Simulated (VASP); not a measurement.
# Find the fault: Si, core levels, initial state

Si, Fd-3m (no. 227), 2 atoms in the cell. PBE, core levels, initial state; PAW potentials Si (PBE set).

The run ends normally, but its results are wrong: core level below the reference off by up to 0.477 eV.

The input:

INCAR:
```
GGA = PE ; PREC = Accurate
ENCUT = 400 ; EDIFF = 1E-7
LREAL = False ; LASPH = True
ALGO = Normal ; NELM = 120
LWAVE = False ; LCHARG = False
ISMEAR = 0 ; SIGMA = 0.02
ICORELEVEL = 1
```

KPOINTS:
```
Automatic mesh
0
Gamma
  1 1 1
  0 0 0
```

POSCAR:
```
Si
1.0
    0.0000000000      2.7218511865      2.7218511865
    2.7218511865      0.0000000000      2.7218511865
    2.7218511865      2.7218511865      0.0000000000
Si
2
Direct
    0.5000000000      0.5000000000      0.5000000000
    0.7500000000      0.7500000000      0.7500000000
```

Commands:
```
cat potpaw_PBE.64/Si/POTCAR > POTCAR
mpirun -np 2 vasp_std > vasp.out
```

## Answer

Cause: one k point for a small cell. A small cell has a large Brillouin zone, which one k point can't stand for.

What mends it: k mesh: 1 × 1 × 1 becomes 10 × 10 × 10.

The working inputs serve as the yardstick here. Their own meshes and cutoffs needn't be converged.

Time and hardware: 3 timed runs behind this (inputs of 2 atoms) took 1.2 to 51 s of wall time each, on 2 MPI ranks of Intel Xeon 6975P-C (Granite Rapids). For example: PBE relaxation, 51 s. The hosts were shared with other jobs, which can slow a run.
